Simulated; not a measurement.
A plane-wave DFT run (scalar-relativistic PAW potentials unless the input names others): input and command.

```yaml
crystal:
  lattice:
    - [-2.802464312, 0.0, 0.0]
    - [-1.401232156, -2.4270052874, 0.0]
    - [0.0, 0.0, 19.4516838862]
  atoms:
    - { symbol: W, position: [0.0, 0.0, 0.6602179783] }
    - { symbol: W, position: [0.0, 1.0, 0.5239714058] }
    - { symbol: W, position: [0.3333333333, 0.3333333333, 0.8276206286] }
    - { symbol: W, position: [0.6666666667, 0.6666666667, 0.3565687555] }
    - { symbol: W, position: [0.3333333333, 0.3333333333, 0.0695824754] }
    - { symbol: W, position: [0.6666666667, 0.6666666667, 0.2174257707] }
    - { symbol: "N", position: [1.0, 0.0, 0.143504123] }
    - { symbol: "N", position: [0.3333333333, 0.3333333333, 0.7272854747] }
    - { symbol: "N", position: [0.6666666667, 0.6666666667, 0.4569039094] }
basis:
  ecutwfc: 420
kpoints:
  mp_grid: { grid: [16, 16, 3] }
hamiltonian:
  xc: pbesol
scf:
  occupations: { method: gaussian, width: 0.15 }
  max_iter: "yes please"
output:
  forces: true
  eigenvalues: true
  stress: true
```

```bash
dft run input.yaml --threads 2 --pin off --max-ram 5120MiB --backend cpu --events-out ev --progress --plain --runs-dir out
```

Problem. What will the program do with this input?

Solution. The program refuses it, because of a value of the wrong type (scf.max_iter: not typed → "yes please"). Without that key it is accepted.

Abridged log:
```
Error: YAML parse error: error: line 24 column 13: invalid u64
  --> <input>:24:13
   |
22 | scf:
23 |   occupations: { method: gaussian, width: 0.15 }
24 |   max_iter: "yes please"
   |             ^ invalid u64
25 | output:
26 |   forces: true
   |
```